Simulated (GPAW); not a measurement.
Crystal: TePb.

```
Pb Te
1.0
     4.00229    0.00000    0.00000
     0.00000    4.00229    0.00000
     0.00000    0.00000    4.00229
Pb Te
1 1
Cartesian
  0.0000 0.0000 0.0000
  2.0011 2.0011 2.0011
```

Measurements of this composition are mostly on another form, of space group No. 225.

```yaml
Program: GPAW 26.7.0
Task: relaxation of cell and atoms
Functional: PBE
Dispersion: D3(BJ)
Potentials_or_basis: GPAW PAW data sets (gpaw-data 1.2.1)
Cutoff: 600 eV
Basis: pw
k_mesh: 7 × 7 × 7
Occupations: fermi-dirac, width 0.05 eV
Spin: no spin polarisation
```

At the start: pressure -1.8 GPa; volume 32.05 Å³/atom.

**Question.** How do energy, volume and symmetry change on relaxing?

**Answer.** Over 6 steps the energy falls by 12.2 meV/atom and the volume is 30.22 Å³/atom (-5.7 %); space group Pm-3m (No. 221, to 0.05 Å).

The path:
| step | energy change (eV) | largest force (eV/Å) | pressure (GPa) | volume (Å³) |
| --- | --- | --- | --- | --- |
| 1 | 0.0000 | 0.0000 | -1.84 | 64.11 |
| 2 | -0.0056 | 0.0000 | -1.81 | 63.61 |
| 3 | 0.4616 | 0.0000 | 15.98 | 47.98 |
| 4 | -0.0231 | 0.0000 | -0.60 | 61.31 |
| 5 | -0.0244 | 0.0000 | -0.13 | 60.63 |
| 6 | -0.0244 | 0.0000 | 0.00 | 60.45 |

Final structure:
```cif
data_structure
_symmetry_space_group_name_H-M 'P 1'
_symmetry_Int_Tables_number 1
_cell_length_a 3.9245
_cell_length_b 3.9245
_cell_length_c 3.9245
_cell_angle_alpha 90.000
_cell_angle_beta 90.000
_cell_angle_gamma 90.000
_cell_volume 60.45
loop_
_atom_site_label
_atom_site_type_symbol
_atom_site_fract_x
_atom_site_fract_y
_atom_site_fract_z
_atom_site_occupancy
Pb1 Pb 0.00000 0.00000 0.00000 1
Te1 Te 0.50000 0.50000 0.50000 1
```

Caveat: the real-space grid changes only in steps as the cell moves; pairwise dispersion overbinds metals, which lowers pressure and volume.

Cost: the PBE+D3(BJ) cell relaxation behind this (2 atoms in its input) needed 87 s of wall time on one thread of Arm Neoverse V1. The host was shared with other jobs.
